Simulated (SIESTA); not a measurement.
## SnS under changes of volume

One of the cells (24.389 Å³/atom); the others are scaled copies at fixed shape and fractional positions:

```xyz
2
Lattice="0.0000 2.9000 2.9000 2.9000 0.0000 2.9000 2.9000 2.9000 0.0000" Properties=species:S:1:pos:R:3 pbc="T T T"
Sn    2.9000    2.9000    2.9000
S     0.0000    0.0000    0.0000
```

Measurements of this composition are mostly on another form, of space group No. 62.

- Program: SIESTA 5.4.2
- Functional: LDA
- Potentials or basis: PseudoDojo 0.4 standard (LDA files)
- Basis: DZP (energy shift 0.003 Ry; two zetas on semicore shells)
- Grid cutoff: 500 Ry
- Energy shift: 0.003 Ry
- k mesh: 8 × 8 × 8
- Occupations: fermi-dirac, width 0.05 eV
- Spin: no spin polarisation

```csv
volume (Å³/atom),energy over the lowest point (meV/atom),pressure (GPa),gap on the mesh (eV)
22.926,1.95,1.4,0.72
23.413,0.00,0.0,0.70
23.901,?,?,?
24.389,7.89,-2.4,0.62
24.877,16.94,-3.5,0.53
25.365,28.99,-4.4,0.44
25.852,43.62,-5.2,0.36
```

What does the run at 23.901 Å³/atom give?

Energy over the lowest point 2.13 meV/atom; pressure -1.3 GPa; gap on the mesh 0.68 eV.

Worked out: A Birch-Murnaghan fit of order 3 (a polynomial in V^(-2/3)) to the other rows has its minimum at 23.39 Å³/atom with B0 = V·E''(V) = 64 GPa and B' = 4.2. It gives 2.11 meV/atom at 23.901 Å³/atom, against the run's 2.13, and -dE/dV = -1.3 GPa, against -1.3. A parabola through the other rows of the gap, of slope -2.29 eV per unit of ln V there, gives 0.66 eV, against the run's 0.68.

Energies are extrapolated to zero smearing.

Caveats: spin-orbit coupling is left out, which moves the levels of the heavy elements; the basis of atomic orbitals isn't converged, which shifts pressures, moduli and gaps.

A mesh can miss the band edges.

Run times: 7 timed runs behind this (LDA single point; inputs of 2 atoms) took 20 to 23 s of wall time each (median 21 s), on one thread of Intel Xeon 6975P-C (Granite Rapids). Launch command of the longest: `siesta < SnS.fdf > SnS.out 2>&1`. The hosts were shared, so the times are rough.
